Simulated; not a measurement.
Write the native input for the program that does the following.

```yaml
Task: single point
Functional: PBE
Potentials_or_basis: built-in PAW
Cutoff: "420 eV (not typed: the program's choice for these potentials)"
k_mesh: 8 × 8 × 4
Occupations: gaussian, width 0.02 eV
Spin: no spin polarisation
```

Crystal: GaP.

```xyz
4
Lattice="3.8417 0.0000 0.0000 -1.9209 3.3270 0.0000 0.0000 0.0000 6.3329" Properties=species:S:1:pos:R:3 pbc="T T T"
Ga    0.0000    2.2180    0.0003
Ga    1.9209    1.1090    3.1668
P     0.0000    2.2180    2.3682
P     1.9209    1.1090    5.5346
```

Measurements of this composition are mostly on another form, of space group No. 216.

One way to write it, as run:

input.yaml

```yaml
crystal:
  lattice:
    - [3.8417188846, 0.0, 0.0]
    - [-1.9208594423, 3.3270261483, 0.0]
    - [0.0, 0.0, 6.33293273]
  atoms:
    - { symbol: Ga, position: [0.3333333333, 0.6666666667, 5.449e-05] }
    - { symbol: Ga, position: [0.6666666667, 0.3333333333, 0.50005449] }
    - { symbol: P, position: [0.3333333333, 0.6666666667, 0.37394551] }
    - { symbol: P, position: [0.6666666667, 0.3333333333, 0.87394551] }
hamiltonian:
  xc: pbe
  pseudopotentials: { kind: paw }
kpoints:
  mp_grid: { grid: [8, 8, 4] }
scf:
  occupations: { method: gaussian, width: 0.02 }
output:
  forces: true
  stress: true
  eigenvalues: true
```

Potentials or basis: built-in PAW.

The run is started by

```bash
$ dft run input.yaml --threads 2 --pin off --max-ram 5632MiB --backend cpu --events-out ev --progress --plain --runs-dir out
```

It gave:

```yaml
Pressure: 2.5 GPa
Largest_force: 0.003 eV/Å
Band_gap_on_the_k_mesh: 1.37 eV, direct
```

It took 2.6 s on 2 threads of Intel(R) Xeon(R) Processor @ 2.70GHz (shared host), peak memory 0.36 GiB.
